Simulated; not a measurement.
**Does relaxation matter for the field gradients of Si3N4 with carbon replacing N?**

Start: a supercell of Si3N4 (space group P31c) built from a structure deposited in the COD, with all atoms left at the host's positions.

```xyz
56
Lattice="-3.8825 6.7247 5.6275 7.7650 0.0000 5.6275 3.8825 6.7247 0.0000" Properties=species:S:1:pos:R:3 pbc="T T T"
Si   -0.2341    7.2727    6.6990
Si    7.5309    7.2727    6.6990
Si    1.5837    9.6103    6.6990
Si    5.4662    2.8856    6.6990
Si    2.5329    3.2911    1.0715
Si    6.4154   10.0157    6.6990
Si    2.5329   10.1583    3.8852
Si    6.4154    3.4336    3.8852
Si   -0.2341    6.1766    3.8852
Si    7.5309    6.1766    3.8852
Si    1.5837    3.8391    3.8852
Si    5.4662   10.5638    9.5127
Si    4.1915    8.4193    5.5330
Si    8.0740    1.6946    5.5330
Si    2.2604    6.1450    5.5330
Si   10.0254    6.1450    5.5330
Si    1.3131   12.3344    5.5330
Si    5.1956    5.6097    5.5330
Si    5.1956    7.8396    2.7192
Si    5.1956    7.8396    8.3467
Si    4.1915    5.0301    2.7192
Si    4.1915    5.0301    8.3467
Si    2.2604    7.3044    8.3467
Si    2.2604    7.3044    2.7192
C     3.8825    6.7247    5.4643
N     3.8825    6.7247   11.0918
N     3.8825    6.7247    2.6506
N     3.8825    6.7247    8.2781
N     0.0000    4.4831    3.5678
N     3.8825   11.2078    9.1953
N     0.0000    8.9662    6.3816
N     7.7650    8.9662    6.3816
N    -1.0254    6.4671    5.5037
N     6.7396    6.4671    5.5037
N     2.6770    9.3278    5.5037
N     6.5595    2.6031    5.5037
N     2.2309    4.3791    5.5037
N     9.9959    4.3791    5.5037
N     2.2309    9.0703    8.3174
N     2.2309    9.0703    2.6899
N     6.7396    6.9822    2.6899
N     6.7396    6.9822    8.3174
N     2.6770    4.1216    2.6899
N     6.5595   10.8462    8.3174
N     1.0242    2.3846    1.2943
N     4.9067    9.1093    6.9218
N     9.0703    6.4194    6.9218
N     1.3053    6.4194    6.9218
N     5.4355    4.6454    6.9218
N     1.5530   11.3701    6.9218
N     5.4355    8.8040    4.1081
N     5.4355    8.8040    9.7356
N     4.9067    4.3401    4.1081
N     1.0242   11.0648    4.1081
N     5.1878    0.3053    4.1081
N     1.3053    7.0300    4.1081
```

Atoms are numbered from 1 in the order listed; like atoms form one site, named after its first atom.

Computed with an electronic-structure code: DFT, PBE, plane waves and PAW, scalar-relativistic, 420 eV cutoff, Γ-centred 2×2×3 k-points, Fermi–Dirac smearing 0.01 eV, cell charge -1.

The largest force at the start is 4.7 eV/Å. Relaxing the ions at fixed cell moves them by 0.357 Å at most (atom 50, N) and 0.164 Å rms.

```
site  atom  moved (Å)                 first shell before                  first shell after  V_zz before (10²¹ V/m²)  η before
 Si1     1      0.027                 4 N at 1.64–1.82 Å                 4 N at 1.73–1.75 Å                     3.26      0.85
Si11    11      0.030                 4 N at 1.64–1.82 Å                 4 N at 1.73–1.74 Å                     2.98      0.98
Si13    13      0.028  3 N at 1.71–1.93 Å, 1 C at 1.72 Å  1 C at 1.74 Å, 3 N at 1.74–1.76 Å                    -6.69      0.41
Si15    15      0.025  3 N at 1.71–1.93 Å, 1 C at 1.72 Å  1 C at 1.74 Å, 3 N at 1.75–1.77 Å                    -6.67      0.43
Si16    16      0.020                 4 N at 1.71–1.93 Å                 4 N at 1.72–1.75 Å                    -3.47      0.87
Si17    17      0.024                 4 N at 1.71–1.93 Å                 4 N at 1.72–1.74 Å                    -3.42      0.92
Si18    18      0.025  3 N at 1.71–1.93 Å, 1 C at 1.72 Å  1 C at 1.74 Å, 3 N at 1.75–1.77 Å                    -6.71      0.41
Si20    20      0.025                 4 N at 1.71–1.93 Å                 4 N at 1.73–1.74 Å                    -3.21      0.80
Si22    22      0.029                 4 N at 1.71–1.93 Å                 4 N at 1.73–1.74 Å                    -3.30      0.81
Si23    23      0.025                 4 N at 1.71–1.93 Å                 4 N at 1.73–1.74 Å                    -3.31      0.81
   C    25      0.102                     3 Si at 1.72 Å                     3 Si at 1.74 Å                    -1.31      0.02
 N40    40      0.081                3 Si at 1.64–1.82 Å                3 Si at 1.74–1.75 Å                    -5.44      0.26
 N46    46      0.306                3 Si at 1.71–1.93 Å                3 Si at 1.73–1.74 Å                    -3.43      0.73
 N48    48      0.302                3 Si at 1.71–1.93 Å                3 Si at 1.73–1.75 Å                    -3.47      0.71
 N50    50      0.357                3 Si at 1.71–1.93 Å                3 Si at 1.72–1.74 Å                    -3.20      0.42
 N53    53      0.337                3 Si at 1.71–1.93 Å                3 Si at 1.72–1.77 Å                    -2.74      0.45
```

Problem. How do the gradients change?

Solution. 

```json
{"site": "Si1", "atom": "1", "V_zz after": "1.15", "η after": "0.88", "change of V_zz": "-2.11"}
{"site": "Si11", "atom": "11", "V_zz after": "1.05", "η after": "0.71", "change of V_zz": "-1.93"}
{"site": "Si13", "atom": "13", "V_zz after": "-4.77", "η after": "0.37", "change of V_zz": "+1.92"}
{"site": "Si15", "atom": "15", "V_zz after": "-4.82", "η after": "0.32", "change of V_zz": "+1.85"}
{"site": "Si16", "atom": "16", "V_zz after": "0.88", "η after": "0.84", "change of V_zz": "–"}
{"site": "Si17", "atom": "17", "V_zz after": "0.81", "η after": "0.88", "change of V_zz": "–"}
{"site": "Si18", "atom": "18", "V_zz after": "-4.85", "η after": "0.35", "change of V_zz": "+1.86"}
{"site": "Si20", "atom": "20", "V_zz after": "-0.64", "η after": "0.67", "change of V_zz": "–"}
{"site": "Si22", "atom": "22", "V_zz after": "0.63", "η after": "0.89", "change of V_zz": "–"}
{"site": "Si23", "atom": "23", "V_zz after": "0.75", "η after": "0.73", "change of V_zz": "–"}
{"site": "C", "atom": "25", "V_zz after": "-1.69", "η after": "0.07", "change of V_zz": "-0.38"}
{"site": "N40", "atom": "40", "V_zz after": "-4.48", "η after": "0.17", "change of V_zz": "+0.96"}
{"site": "N46", "atom": "46", "V_zz after": "-4.09", "η after": "0.27", "change of V_zz": "-0.66"}
{"site": "N48", "atom": "48", "V_zz after": "-4.18", "η after": "0.27", "change of V_zz": "-0.71"}
{"site": "N50", "atom": "50", "V_zz after": "-4.30", "η after": "0.14", "change of V_zz": "-1.10"}
{"site": "N53", "atom": "53", "V_zz after": "-4.13", "η after": "0.18", "change of V_zz": "-1.39"}
```

The largest change of V_zz along a kept axis is on Si1, from 3.26 to 1.15. The whole tensor moves most on Si23, by 3.44 along its most changed direction. In per cent, |V_zz| changes by -65 to -28 on Si, +29 on C, -18 to +51 on N (all sites that start above 0.5, bar those whose gradient vanishes or changes sign or whose main axis turns by over 40°). Where |V_zz| stays above 0.1 and the axes keep their order, η moves most on N46, from 0.73 to 0.27. On Si16, Si17, Si23, Si22, Si20, Si19, Si21, Si24 and 6 more sites (not all in the table) the largest principal value lies along another axis in the second run, so the two V_zz can't be compared directly. The table leaves out 40 of the 56 sites, with |V_zz| up to 5.99; their tensors move by 3.12 at most along any direction. The statements above cover all sites. The host's own positions weren't relaxed first, so part of the change far from the defect can be the host's relaxation.

The defect repeats with the cell of 56 atoms, so it feels its images: sites between two images don't show the values beside a lone defect, and zeros or small values of η there can come from the images' arrangement. N and Si carry a gradient in the pure host already, so the values there aren't the defect's effect alone. A uniform background compensates the cell's charge.
Before: Forces reach 4.4 eV/Å even beyond 5.5 Å from the defect, so the host's positions may themselves be off equilibrium. The neighbours have not yet relaxed around the defect (largest force 4.7 eV/Å), so the values at and beside it are those of a strained start, not of the defect in a real crystal.

Timing: of two timed runs behind this (inputs of 56 atoms), the shorter needed 2.2 min of wall time and the longer 6.3 min, on one thread of Intel Xeon Platinum 8259CL (Skylake/Cascade Lake). Launch command: `dft run input.yaml --threads 1 --pin off --max-ram 3072MiB --backend cpu --events-out ev --progress --plain --runs-dir out`. The machines were shared, and the program was a development build.
